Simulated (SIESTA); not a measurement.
NbRu:

```
Ru Nb
1.0
     3.00000    0.00000    0.00000
     0.00000    3.00000    0.00000
     0.00000    0.00000    3.38000
Ru Nb
1 1
Direct
  0.50000 0.50000 0.50000
  0.00000 0.00000 0.00000
```

- Program: SIESTA 5.4.2
- Task: single point
- Functional: PBEsol
- Potentials or basis: PseudoDojo 0.4 standard (PBEsol files)
- Basis: DZP (energy shift 0.003 Ry; two zetas on semicore shells)
- Grid cutoff: 800 Ry
- Energy shift: 0.003 Ry
- k mesh: 9 × 9 × 8
- Occupations: fermi-dirac, width 0.05 eV
- Spin: no spin polarisation

On this cell: pressure 7.7 GPa; largest force under 0.003 eV/Å; band gap on the k mesh none (metal or under the smearing width).

The same run follows on a disturbed copy (atoms moved at random, drawn with an rms of 0.05 Å):

```xyz
2
Lattice="3.0000 0.0000 0.0000 0.0000 3.0000 0.0000 0.0000 0.0000 3.3800" Properties=species:S:1:pos:R:3 pbc="T T T"
Ru    1.4928    1.5349    1.7247
Nb   -0.0354   -0.0095   -0.0319
```

Q: What changes?

A: The energy (extrapolated to zero smearing) moves by +10.5 meV/atom; pressure 8.4 GPa; largest force 0.510 eV/Å; band gap on the k mesh none (metal or under the smearing width).

Forces on the atoms (eV/Å):
```
Ru  -0.178 -0.273 -0.392
Nb   0.179  0.275  0.389
```

Stress tensor (GPa, compression positive):
```
9.22 0.07 0.10
0.07 9.00 0.14
0.10 0.14 6.89
```

Caveats: the basis of atomic orbitals isn't converged, which shifts pressures, moduli and gaps.

Of two timed runs behind this (PBEsol single point; inputs of 2 atoms), the shorter needed 96 s of wall time and the longer 1.7 min, on one thread of Arm Neoverse V2. Launch command of the longer: `siesta < NbRu.fdf > NbRu.out 2>&1`. The hosts were shared with other jobs.
